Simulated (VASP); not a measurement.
A run of VASP 6.6.1:

The input INCAR:

```
  PREC = Accurate
  ENCUT = 600
  EDIFF = 1E-7
  ISMEAR = 0
  SIGMA = 0.02
  LREAL = False
  LASPH = True
  NELM = 100
  ALGO = Normal
  ISIF = 3
  LWAVE = False
  LCHARG = False
  METAGGA = R2SCAN
  LMIXTAU = True
  IBRION = 2
  NSW = 90
  EDIFFG = -0.005
```

KPOINTS

```
regular mesh
0
Gamma
  9 9 4
```

Contents of POSCAR:

```
GaP
1.0
    3.8417188800      0.0000000000      0.0000000000
   -1.9208594400      3.3270261500      0.0000000000
    0.0000000000      0.0000000000      6.3329327300
Ga P
2 2
Direct
    0.6666666700      0.3333333300      0.5000544900
    0.3333333300      0.6666666700      0.0000544900
    0.6666666700      0.3333333300      0.8739455100
    0.3333333300      0.6666666700      0.3739455100
```

Potentials or basis: VASP PAW PBE potentials, release 64 (Ga_d, P).

Run with:

```console
$ cat potpaw_PBE.64/Ga_d/POTCAR potpaw_PBE.64/P/POTCAR > POTCAR
$ mpirun -np 1 vasp_std > vasp.out
```

Hardware: 1 thread of AMD EPYC 7R13 Processor (Zen 3) (shared host).

Problem. Estimate the wall time of this run.

Solution. Wall time 7.1 min on 1 thread of AMD EPYC 7R13 Processor (Zen 3), on a shared host, peak memory 0.24 GiB. Counts: scf iterations 23, k points 36, ion steps 1.
